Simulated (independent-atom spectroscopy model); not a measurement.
**RbSn₂Br₅: neutron scattering length density**

Material: RbSn₂Br₅, density 4.429 g/cm³ (from a DFT-relaxed cell). Calculated from tabulated bound coherent scattering lengths (real part) and cross sections, with absorption scaled as 1/v; nuclear scattering only.

Wavelength 1.798 Å.

```
Scattering length density                                : 1.97 × 10⁻⁶ Å⁻²
Critical q                                               : 0.00996 Å⁻¹
Absorption coefficient                                   : 0.133 cm⁻¹
Incoherent coefficient                                   : 0.00385 cm⁻¹
N × coherent cross section (no crystal structure)        : 0.166 cm⁻¹
1/e length, absorption and incoherent                    : 72.9 mm
X-ray scattering length density at Cu Kα (rₑNΣf₁, Henke) : 32.1 × 10⁻⁶ Å⁻²
```
